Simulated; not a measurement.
## TiFe: one input, then a changed one

The cell comes from COD entry 1522778, which wasn't checked; take it as a given geometry. The listed cell was then made from it by scaling, straining or moving an atom.

First run: DFT, PBE, PAW with the program's default frozen-core files, scalar-relativistic.

Command: `dft run input.yaml --threads 1 --pin off --max-ram 3072MiB --backend cpu --events-out ev --progress --plain --runs-dir out` The run took 8.1 s on 1 thread of Arm Neoverse V1, on a shared host, peak memory 0.4 GiB.

```yaml
crystal:
  lattice:
    - [2.9255495757, 0.0, 0.0]
    - [0.0, 2.9255495757, 0.0]
    - [0.0, 0.0, 2.9255495757]
  atoms:
    - { symbol: Ti, position: [0.5, 0.5, 0.5] }
    - { symbol: Fe, position: [0.0, 0.0, 0.0], spin: 3.0 }
magnetization:
  spin_polarized: true
kpoints:
  mp_grid: { grid: [11, 11, 11] }
scf:
  occupations: { method: fermi_dirac, width: 0.05 }
hamiltonian:
  xc: pbe
  pseudopotentials: { kind: paw }
output:
  forces: true
  stress: true
  eigenvalues: true
  efg: { contact_densities: true }
```

Result: converged; pressure 6.04 GPa; moment 0.00 μB; 14 SCF iterations.

The input is then changed:

```diff
@@ -12,5 +12,5 @@
   mp_grid: { grid: [11, 11, 11] }
 scf:
-  occupations: { method: fermi_dirac, width: 0.05 }
+  occupations: { method: tetrahedron }
 hamiltonian:
   xc: pbe
```

Task: Predict the outcome of the changed run.

Result: It converged; energy at zero smearing +0.6 meV/atom from the first run; pressure 6.21 GPa; moment 0.00 μB; 23 SCF iterations.
